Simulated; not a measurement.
MnSe:

```
CELL_PARAMETERS angstrom
0.00000 2.91000 2.91000
2.91000 0.00000 2.91000
2.91000 2.91000 0.00000
ATOMIC_POSITIONS crystal
Se 0.75000 0.75000 0.75000
Mn 0.00000 0.00000 0.00000
```

Base run:

- Program: an electronic-structure code
- Functional: PBE
- Potentials or basis: built-in PAW
- Cutoff: 420 eV (not typed: the program's choice for these potentials)
- k mesh: 7 × 7 × 7
- Occupations: fermi-dirac, width 0.05 eV
- Spin: collinear spin, ferromagnetic start
- Starting moments: [0.0, 3.0] μB
- Fixed moment: 3 μB

Its results: pressure -8.0 GPa; site moments Se -0.12; Mn +2.93 μB.

Problem. After a change of settings the same cell gave: pressure -11.6 GPa; site moments Se -0.12; Mn +2.05 μB. Which change was it?
A. fixed moment from 3 μB to 2 μB; moments at the start from [0.0, 3.0] to [0.0, 2.0]
B. fixed moment from 3 μB to 1 μB; moments at the start from [0.0, 3.0] to [0.0, 1.0]
C. fixed moment from 3 μB to 4 μB; moments at the start from [0.0, 3.0] to [0.0, 4.0]
D. fixed moment from 3 μB to 5 μB; moments at the start from [0.0, 3.0] to [0.0, 5.0]

Solution. A.

Caveats: the total moment is fixed, so each spin has its own Fermi level; a cell with one magnetic atom can't hold antiferromagnetic order, which such compounds often take; the thresholds are loose for stress.

Run times: 7 timed runs behind this (PBE single point; inputs of 2 atoms) took 3.2 to 18 s of wall time each (median 4.2 s), on 2 threads of AMD EPYC 7R43 (Zen 3). Launch command: `dft run input.yaml --threads 2 --pin off --max-ram 5632MiB --backend cpu --events-out ev --progress --plain --runs-dir out`. The hosts were shared, and the program was a development build.
